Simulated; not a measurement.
**Deforming SbAs**

```
Sb As
1.0
     2.01275    1.16206    3.61233
    -2.01275    1.16206    3.61233
     0.00000   -2.32412    3.61233
Sb As
1 1
Cartesian
  0.0000 0.0000 5.4185
  0.0000 0.0000 0.0000
```

Atom numbers follow the list: Sb1, As2.

Conventional cell: a = 4.025 Å, b = 4.025 Å, c = 10.837 Å, α = 90.00°, β = 90.00°, γ = 120.00°. Sb (atom 1) has 6 As at 2.94 Å as nearest neighbours. As (atom 2) is surrounded by 6 Sb at 2.94 Å.

The cell is COD entry 9001315, as deposited and not checked against the literature; nothing was relaxed.

Spin–orbit coupling is left out, though it moves levels of the heavy atoms by tenths of an eV or more.

Computed with DFT, PBE, all-electron LAPW, scalar-relativistic.

Settings: a Γ-centred 11×11×11 k mesh, Fermi–Dirac smearing of 0.05 eV, basis error target 1 meV/atom, no spin polarisation.

The unchanged cell is at -1.06 GPa.

In a metal, stresses and small energies carry noise from the k mesh.

x, y and z are the Cartesian axes of the cell as listed; fractional coordinates follow a strain, and an engineering shear is twice the off-diagonal strain component.

Q: One change gave: energy change -17 meV/atom; stress change (xx, yy, zz, yz, xz, xy) -0.71, -0.71, 1.94, 0.00, 0.00, 0.00 GPa, compression positive. Which change was it?
A. atom 2 (As) moved by (0.0000, 0.0000, 0.1200) Å
B. z strained by +3 % at fixed volume
C. z strained by -4 % at fixed volume

A: C. For z strained by +3 % at fixed volume: energy change +23 meV/atom; stress change (xx, yy, zz, yz, xz, xy) 0.46, 0.46, -1.55, 0.00, 0.00, 0.00 GPa, compression positive. For atom 2 (As) moved by (0.0000, 0.0000, 0.1200) Å: energy change -18 meV/atom; stress change (xx, yy, zz, yz, xz, xy) 0.36, 0.36, 0.70, 0.00, 0.00, 0.00 GPa, compression positive; change of the force on As2 (0.000, 0.000, 0.527) eV/Å.

Q: What force constant does this one finite step give for As2 along its displacement (all its periodic images move with it)?

A: k = −ΔF·u/|u|² = -4.39 eV/Å², so the force pushes the atom further, a sign of instability along this zone-centre pattern.

Cost: 4 timed runs behind this (inputs of 2 atoms) took 32 to 85 s of wall time each, on one thread of Intel Xeon Platinum 8375C (Ice Lake) or Intel Xeon Platinum 8488C (Sapphire Rapids). Launch command: `dft run input.yaml --threads 1 --pin off --max-ram 2048MiB --backend cpu --events-out ev --progress --plain --runs-dir out`. The hosts were shared, and the program was a development build.
